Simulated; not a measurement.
KCl:

```
K Cl
1.0
     3.83920    0.00000    0.00000
     0.00000    3.83920    0.00000
     0.00000    0.00000    3.83920
K Cl
1 1
Cartesian
  0.0000 0.0000 0.0000
  1.9196 1.9196 1.9196
```

Measurements of this composition are mostly on another form, of space group No. 225.

Program: an electronic-structure code. Alike in all runs: task band structure; potentials or basis all-electron LAPW, scalar-relativistic; no spin polarisation; cell as given; k mesh 7 × 7 × 7; cutoff (eV) 125; smearing fermi-dirac 0.05 eV; basis error allowed 0.001 eV/atom.

Order these runs on this cell by their band gap on the k mesh, lowest first.
A. level LDA
B. level r2SCAN
C. level PBEsol

A (4.39 eV), C (4.64 eV), B (5.57 eV).

Runs at the PBE level aren't shown here.

Timing: 3 timed runs behind this (inputs of 2 atoms) needed 3.8 to 5.4 s of wall time each, on one thread of Intel Xeon Platinum 8488C (Sapphire Rapids). The hosts were shared, so the times are rough. The program was a development build.
